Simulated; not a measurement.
Could LiScS$_{2}$ exist in this structure?

Plane-wave DFT with scalar-relativistic PAW potentials. The crystal relaxes under PBE to R-3m with a = 3.694 Å, c = 18.262 Å, 17.99 Å³/atom. No spin polarisation. Whether it is the stable form of this composition wasn't checked.

```
CELL_PARAMETERS angstrom
1.84716 1.06646 6.08740
-1.84716 1.06646 6.08740
0.00000 -2.13291 6.08740
ATOMIC_POSITIONS crystal
Li 0.00000 0.00000 0.00000
Sc 0.50000 0.50000 0.50000
S 0.75323 0.75323 0.75323
S 0.24677 0.24677 0.24677
```

**Question.** Test it against the elements, against displacements at the zone centre and against strain.

**Answer.**
- Energy over the elements: -1.791 eV/atom (PBE, standard states in the same functional, gases uncorrected)
- Optical modes at Γ: all 9 real, 171 to 357 cm⁻¹ (PBE, without the LO-TO term)
- Least eigenvalue of the elastic tensor: 24 GPa (PBE)

It passes all three tests. So it is a local minimum against everything tried and bound against the elements. Modes at other wave vectors, other structures and decomposition into other compounds weren't tested here.

Time and hardware: 6 timed runs behind this took 3.3 s to 4.6 min of wall time each (median 23 s), on 1 to 10 threads of Intel Xeon 6975P-C (Granite Rapids) or Intel Xeon Platinum 8259CL (Skylake/Cascade Lake), where recorded. Some hosts were shared, so the times are rough. The program was a development build.
